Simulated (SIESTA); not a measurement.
Runs of SIESTA 5.4.2 on ErSi2. Symmetry: P6/mmm, No. 191, hexagonal system. The conventional cell has a = 4.070 Å, b = 4.070 Å, c = 3.862 Å, α = 90.00°, β = 90.00°, γ = 120.00°. Er (site symmetry 6/mmm) is surrounded by 12 Si at 3.04 Å. Si (site symmetry -6m2) has 3 Si at 2.35 Å as nearest neighbours. The cell comes from a database or a generator and needn't be the stable form of this composition.

| potentials or basis | gap on the mesh (eV) | pressure (GPa) | moment (μB) |
| --- | --- | --- | --- |
| PseudoDojo 0.4 standard with PseudoDojo 3+ lanthanides (4f in the core) (PBE and PBEsol files), SZP (energy shift 0.003 Ry) | none | -0.6 | 0.00 |
| PseudoDojo 0.4 standard with PseudoDojo 3+ lanthanides (4f in the core) (PBE and PBEsol files), TZP (energy shift 0.003 Ry; two zetas on semicore shells) | none | -2.0 | 0.00 |
| PseudoDojo 0.4 standard with PseudoDojo 3+ lanthanides (4f in the core) (PBE and PBEsol files), DZP (energy shift 0.003 Ry; two zetas on semicore shells) | none | -1.8 | 0.00 |
| PseudoDojo 0.4 standard with PseudoDojo 3+ lanthanides (4f in the core) (PBE and PBEsol files), TZDP (energy shift 0.003 Ry; two zetas on semicore shells) | none | (b) | 0.00 |
| PseudoDojo 0.4 standard with PseudoDojo 3+ lanthanides (4f in the core) (PBE and PBEsol files), SZ (energy shift 0.003 Ry) | none | 8.9 | 0.00 |
| PseudoDojo 0.4 standard with PseudoDojo 3+ lanthanides (4f in the core) (PBE and PBEsol files), DZ (energy shift 0.003 Ry; two zetas on semicore shells) | none | (a) | 0.00 |

Alike in all rows: task band structure; level PBEsol; spin collinear, ferromagnetic start; cell as given; k mesh 8 × 8 × 7; smearing fermi-dirac 0.05 eV; grid cutoff 800 Ry; energy shift 0.003 Ry.

**Question.** Estimate the missing entries.

**Answer.** (a) 5.4; (b) -1.9.

Caveats: the magnetic or orbital state may not be the lowest; the potentials were made for another functional, which shifts forces and pressure; short orbitals over semicore shells can move pressures by several GPa; spin-orbit coupling is left out, which moves the levels of the heavy elements; the 4f electrons are frozen in the core as for a trivalent ion, so they carry no moment and show no levels; the basis of atomic orbitals isn't converged, which shifts pressures, moduli and gaps; the basis has no polarisation orbitals (some runs).

A k mesh can miss the band edges, and the runs leave out spin-orbit coupling on Er.

A gap of «none» marks a metal or a gap under the smearing width.

Run times: 6 timed runs behind this (PBEsol band structure; inputs of 3 atoms) needed 44 s to 8 min of wall time each (median 3 min), on one thread of Intel Xeon 6975P-C (Granite Rapids). Launch command of the longest: `siesta < ErSi2.fdf > ErSi2.out 2>&1`. The hosts were shared with other jobs.
